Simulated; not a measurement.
# Ti5Si3: a single-point run

Wanted: field gradients for Ti5Si3.

Method: DFT, PBE, plane-wave PAW, default files, scalar-relativistic.

### 1 Starting point

Symmetry: P6_3/mcm, No. 193, hexagonal system. The conventional cell has a = 7.465 Å, b = 7.465 Å, c = 5.162 Å, α = 90.00°, β = 90.00°, γ = 120.00°. Ti (site symmetry 32) is surrounded by 2 Ti at 2.58 Å and 6 Si at 2.62 Å. Ti (site symmetry m2m) has 5 Si at 2.60 to 2.88 Å and 10 Ti at 2.97 to 3.22 Å as nearest neighbours. Around Si (site symmetry m2m) lie 9 Ti at 2.60 to 2.88 Å.

As a file:

```cif
data_structure
_symmetry_space_group_name_H-M 'P 1'
_symmetry_Int_Tables_number 1
_cell_length_a 7.4650
_cell_length_b 7.4650
_cell_length_c 5.1620
_cell_angle_alpha 90.000
_cell_angle_beta 90.000
_cell_angle_gamma 120.000
_cell_volume 249.12
loop_
_atom_site_label
_atom_site_type_symbol
_atom_site_fract_x
_atom_site_fract_y
_atom_site_fract_z
_atom_site_occupancy
Ti1 Ti 0.33333 0.66667 0.00000 1
Ti2 Ti 0.66667 0.33333 0.50000 1
Ti3 Ti 0.66667 0.33333 0.00000 1
Ti4 Ti 0.33333 0.66667 0.50000 1
Ti5 Ti 0.23000 0.00000 0.25000 1
Ti6 Ti 0.23000 0.23000 0.75000 1
Ti7 Ti 0.00000 0.23000 0.25000 1
Ti8 Ti 0.77000 0.00000 0.75000 1
Ti9 Ti 0.77000 0.77000 0.25000 1
Ti10 Ti 0.00000 0.77000 0.75000 1
Si1 Si 0.60000 0.00000 0.25000 1
Si2 Si 0.60000 0.60000 0.75000 1
Si3 Si 0.00000 0.60000 0.25000 1
Si4 Si 0.40000 0.00000 0.75000 1
Si5 Si 0.40000 0.40000 0.25000 1
Si6 Si 0.00000 0.40000 0.75000 1
```

### 2 The run

Input file input.yaml:

```yaml
crystal:
  lattice:
    - [7.4650001562, 0.0, 0.0]
    - [-3.7325000781, 6.4648797745, 0.0]
    - [0.0, 0.0, 5.162]
  atoms:
    - { symbol: Ti, position: [0.3333333333, 0.6666666667, 0.0] }
    - { symbol: Ti, position: [0.6666666667, 0.3333333333, 0.5] }
    - { symbol: Ti, position: [0.6666666667, 0.3333333333, 0.0] }
    - { symbol: Ti, position: [0.3333333333, 0.6666666667, 0.5] }
    - { symbol: Ti, position: [0.23, 0.0, 0.25] }
    - { symbol: Ti, position: [0.23, 0.23, 0.75] }
    - { symbol: Ti, position: [0.0, 0.23, 0.25] }
    - { symbol: Ti, position: [0.77, 0.0, 0.75] }
    - { symbol: Ti, position: [0.77, 0.77, 0.25] }
    - { symbol: Ti, position: [0.0, 0.77, 0.75] }
    - { symbol: Si, position: [0.6, 0.0, 0.25] }
    - { symbol: Si, position: [0.6, 0.6, 0.75] }
    - { symbol: Si, position: [0.0, 0.6, 0.25] }
    - { symbol: Si, position: [0.4, 0.0, 0.75] }
    - { symbol: Si, position: [0.4, 0.4, 0.25] }
    - { symbol: Si, position: [0.0, 0.4, 0.75] }
kpoints:
  mp_grid: { grid: [1, 1, 1] }
scf:
  occupations: { method: fermi_dirac, width: 0.05 }
  max_iter: 50
hamiltonian:
  xc: pbe
  pseudopotentials: { kind: paw }
output:
  forces: true
  stress: true
  populations: true
  efg: { quadrupole_moments_barn: { Ti: 0.247 }, contact_densities: true }
```

On the command line:

```bash
> dft run input.yaml --threads 4 --pin off --max-ram 8192MiB --backend cpu --events-out ev --progress --plain --runs-dir out
```

Q: Will this input give a usable result? If not, why, and what should change?

This run ends as converged. Convergence says nothing about whether the input makes sense.

The suspect setting: kpoints.mp_grid.grid is [1, 1, 1]. The zone is sampled at a single point, which suits only large cells or molecules.

Run again and compare: set kpoints.mp_grid.grid to [5, 5, 7].

Timing: of two timed runs behind this (inputs of 16 atoms), the shorter took 0.98 s of wall time and the longer 4 s, on 4 threads of AMD EPYC 9R45 (Zen 5). The hosts were shared, and the program was a development build.
